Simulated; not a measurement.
# How Rb2Te (Fm-3m) stiffens under pressure

```
Rb Te
1.0
     0.00000    4.21290    4.21290
     4.21290    0.00000    4.21290
     4.21290    4.21290    0.00000
Rb Te
2 1
Direct
  0.25000 0.25000 0.25000
  0.75000 0.75000 0.75000
  0.00000 0.00000 0.00000
```

This is the zero-pressure cell. At each pressure cell and atoms are relaxed in this structure, and the constants are slopes of the stress at strains of ±0.005 with relaxed ions (the coefficients that govern stability under load). Level: PBEsol, PAW on the program's default frozen-core files (fitted under PBE), scalar-relativistic; k mesh 6×6×6, strains of ±0.005, fixed occupations, cutoff 420 eV. P is the pressure of the relaxed cell, less that of this one.

```
P (GPa)    V/V₀  C11 (GPa)  C12 (GPa)  C44 (GPa)
   0.00  1.0000       21.2        8.7        5.4
   0.97  0.9373       24.9       13.2        5.2
   1.95  0.8901       28.3       17.6        4.7
   3.96  0.8210       34.6       26.2        2.7
   6.96       ?          ?          ?          ?
   9.93  0.7040       50.1       50.2       -6.2
  14.95  0.6457       61.3       69.2      -15.4
```

**Question.** Does the bulk modulus from the constants agree with the pressure-volume curve?

**Answer.** A third-order Birch-Murnaghan fit to the volumes shown (F against f, f = [(V₀/V)^(2/3) − 1]/2) gives B₀ = 13.0 GPa and B′ = 4.4. Its −V dP/dV stands beside (C11 + 2C12)/3:

| P (GPa) | from P(V) | from the constants |
| --- | --- | --- |
| 0.00 | 13.0 | 12.9 |
| 0.97 | 17.1 | 17.1 |
| 1.95 | 21.1 | 21.2 |
| 3.96 | 28.8 | 29.0 |
| 9.93 | 50.4 | 50.2 |
| 14.95 | 68.0 | 66.6 |

**Question.** What are the pressure derivatives at zero pressure?

**Answer.** Slopes at V₀ of quadratic fits in −ln(V/V₀) through the first four rows shown, divided by B₀: dC11/dP = 4.0, dC12/dP = 4.5, dC44/dP = 0.3. The mean slopes up to 2.0 GPa are 3.6, 4.5, -0.4; curvature and scatter of the constants part the two. The combination (dC11/dP + 2 dC12/dP)/3 = 4.3 stands against B′.

**Question.** Fill the row at 6.96 GPa.

**Answer.** Cubic fits in −ln(V/V₀) through all rows shown give C11 = 42.8, C12 = 38.6, C44 = -1.4 GPa. Computed: V/V₀ = 0.7522, C11 (GPa) = 42.8, C12 (GPa) = 38.5, C44 (GPa) = -1.4.

**Question.** Does a shear stiffness soften?

**Answer.** C44 goes from 5.4 to -15.4 GPa; (C11 − C12)/2 goes from 6.2 to -4.0 GPa. The lattice turns mechanically unstable between 4.0 and 7.0 GPa, where the matrix gains a negative eigenvalue.

Known limits: the structure is a database entry and needn't be the stable phase; no other phase was computed; many crystals of this kind change structure within this range, and rows or crossings beyond such a change describe a metastable lattice; frozen-core PAW files fitted under PBE, their cores solved anew for the functional of the run; phonons weren't checked at these pressures.

Wall time of the runs with 3 atoms in the input: PBEsol relaxation (7 runs), 5.8 to 9.7 s each; PBEsol elastic-constant run (7 runs), 19 to 33 s each. They ran on one thread of Intel Xeon 6975P-C (Granite Rapids). Launch command: `dft run input.yaml --threads 1 --pin off --max-ram 3072MiB --backend cpu --events-out ev --progress --plain --runs-dir out`. This isn't a like-for-like benchmark. The hosts were shared, so the times are rough. The program was a development build.
